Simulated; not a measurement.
# LaBr (R-3m): zero-pressure volume and bulk modulus with RPBE

The task here is to estimate one member of a computed series from the others.

Method: DFT RPBE, scalar-relativistic, plane waves, PAW.

2 further runs of the same task are left out: 2 set aside as unsound or not needed.

## The system as given

Symmetry: R-3m, No. 166, trigonal system. Conventional cell: a = 4.110 Å, b = 4.110 Å, c = 32.254 Å, α = 90.00°, β = 90.00°, γ = 120.00°. Br (site symmetry 3m) is surrounded by 3 La at 3.07 Å. Around La (site symmetry 3m) lie 3 Br at 3.07 Å.

Structure file:

```xyz
4
Lattice="2.0548 1.1863 10.7512 -2.0548 1.1863 10.7512 0.0000 -2.3727 10.7512" Properties=species:S:1:pos:R:3 pbc="T T T"
Br    0.0000    0.0000   19.5628
Br    0.0000    0.0000   12.6908
La    0.0000    0.0000   28.3615
La    0.0000    0.0000    3.8921
```

An earlier run at PBE left this cell at 39.312 Å³/atom and 0.01 GPa (6×6×6 mesh), metallic.

The first run:

input.yaml

```yaml
crystal:
  lattice:
    - [2.0548064534, 1.186343059, 10.7512035496]
    - [-2.0548064534, 1.186343059, 10.7512035496]
    - [0.0, -2.372686118, 10.7512035496]
  atoms:
    - { symbol: Br, position: [0.6065316197, 0.6065316197, 0.6065316197] }
    - { symbol: Br, position: [0.3934683803, 0.3934683803, 0.3934683803] }
    - { symbol: La, position: [0.8793284283, 0.8793284283, 0.8793284283] }
    - { symbol: La, position: [0.1206715717, 0.1206715717, 0.1206715717] }
basis:
  ecutwfc: 420
  ecutrho_ratio: 4
kpoints:
  mp_grid: { grid: [6, 6, 6] }
hamiltonian:
  xc: rpbe
scf:
  occupations: { method: gaussian, width: 0.05 }
output:
  forces: true
  stress: true
  eigenvalues: true
relax:
  f_tol: 0.02
  max_steps: 40
  cell: { stress_tol: 0.2, fix: [volume] }
```

Started as:

```sh
$ dft run input.yaml --threads 4 --pin off --max-ram 6144MiB --backend cpu --events-out ev --progress --plain --runs-dir out
```

Among the steps run: At the given cell; Stepping to 39.534 Å³/atom; Stepping to 41.957 Å³/atom; Stepping to 42.993 Å³/atom; Stepping to 44.576 Å³/atom; Stepping to 44.370 Å³/atom; Volume × 0.98 of the new zero; Volume × 1.02 of the new zero; Volume × 0.96 of the new zero; Volume × 1.04 of the new zero.

One of the session's tables, all rows but one given; the rest of the session is left out.

It belongs to the step «Energy and pressure against volume». 

| volume (Å³/atom) | energy (meV/atom) | pressure (GPa) |
| --- | --- | --- |
| 42.595 | 0.69 | 0.15 |
| 43.483 | ? | ? |
| 44.370 | 0.00 | 0.01 |
| 45.258 | 0.11 | -0.04 |
| 46.145 | 0.34 | -0.05 |

Estimate the missing values for volume (Å³/atom) = 43.483.

Worked estimate for «energy (meV/atom)». A straight line through the neighbours (42.595, 0.69) and (44.370, 0.00) gives 0.69 + (0.00 − 0.69) × (43.483 − 42.595) / (44.370 − 42.595) = 0.34; a parabola fitted to 3 rows on both sides gives 0.19.

As computed: energy (meV/atom): 0.14; pressure (GPa): 0.07. In «energy (meV/atom)» the line misses by +0.20 and the parabola by +0.05.

Wall times with 4 atoms in the input, where recorded: RPBE fixed-volume relaxation (10 runs), 20 to 34 s each; PBE fixed-volume relaxation, 41 s. They ran on 4 threads of Intel Xeon at 2.5 GHz (Skylake/Cascade Lake). This isn't a like-for-like benchmark. The hosts were shared, and the program was a development build.
